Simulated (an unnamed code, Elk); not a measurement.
**Do two all-electron codes agree on AgI?**

```
Ag I
1.0
     0.00000    3.23650    3.23650
     3.23650    0.00000    3.23650
     3.23650    3.23650    0.00000
Ag I
1 1
Direct
  0.00000 0.00000 0.00000
  0.75000 0.75000 0.75000
```

Atoms are numbered in the order listed.

The conventional cell has a = 6.473 Å, b = 6.473 Å, c = 6.473 Å, α = 90.00°, β = 90.00°, γ = 90.00°. Ag (atom 1) has 4 I at 2.80 Å as nearest neighbours. I (atom 2) has 4 Ag at 2.80 Å as nearest neighbours.

The cell is COD entry 9008829, as deposited and not checked against the literature; nothing was relaxed. It differs from other determinations.

Spin–orbit coupling is left out, though it moves levels of the heavy atoms by tenths of an eV or more.

All numbers are computed: DFT, PBE, all-electron LAPW, scalar-relativistic (unnamed code); DFT, PBE, all-electron APW+lo, Dirac cores, scalar-relativistic bands (Elk 11.2.3 with local patches).

For LAPW: a Γ-centred 7×7×7 k mesh, Fermi–Dirac smearing of 0.01 eV, basis error target 0.5 meV/atom, no spin polarisation. Elk uses a Γ-centred 7×7×7 k mesh, Fermi–Dirac smearing of 0.0136 eV, R·Kmax = 8 on the mean sphere radius, lmax = 10.

Levels are in eV from the valence-band top of each run, named by the unnamed code's filling and matched by band index.

Problem. Give the gap or its absence and band levels at some symmetry points as each program finds them.

Solution. Gap: 1.34 eV, direct at Γ.
```json
{"quantity": "band gap (eV)", "unnamed code": "1.339", "Elk": "1.330", "difference": "-0.009"}
{"quantity": "third empty level at Γ (0.000, 0.000, 0.000)", "unnamed code": "5.753", "Elk": "5.740", "difference": "-0.013"}
{"quantity": "third level below zero at U (-0.375, -0.375, 0.250)", "unnamed code": "-2.829", "Elk": "-2.832", "difference": "-0.003"}
{"quantity": "highest filled level at U (-0.375, -0.375, 0.250)", "unnamed code": "-1.446", "Elk": "-1.448", "difference": "-0.002"}
{"quantity": "lowest empty level at U (-0.375, -0.375, 0.250)", "unnamed code": "3.931", "Elk": "3.926", "difference": "-0.005"}
{"quantity": "third empty level at U (-0.375, -0.375, 0.250)", "unnamed code": "7.698", "Elk": "7.714", "difference": "+0.016"}
{"quantity": "third level below zero at K (-0.375, 0.000, 0.375)", "unnamed code": "-2.829", "Elk": "-2.832", "difference": "-0.003"}
{"quantity": "highest filled level at K (-0.375, 0.000, 0.375)", "unnamed code": "-1.446", "Elk": "-1.448", "difference": "-0.002"}
{"quantity": "lowest empty level at K (-0.375, 0.000, 0.375)", "unnamed code": "3.931", "Elk": "3.926", "difference": "-0.005"}
{"quantity": "third empty level at K (-0.375, 0.000, 0.375)", "unnamed code": "7.698", "Elk": "7.714", "difference": "+0.016"}
```

Problem. How closely do the listed levels (all under 8 eV) agree, and where least?

Solution. On average within 7 meV; the largest difference is 16 meV, for the third empty level at U (-0.375, -0.375, 0.250). Mesh, smearing or basis can differ between the runs, so the differences give a measure of numerical error and don't rank the programs.

Wall-clock times with 2 atoms in the input: unnamed code, 31 s on one thread of Intel Xeon Platinum 8259CL (Skylake/Cascade Lake). Some hosts were shared with other jobs. The unnamed code was a development build.
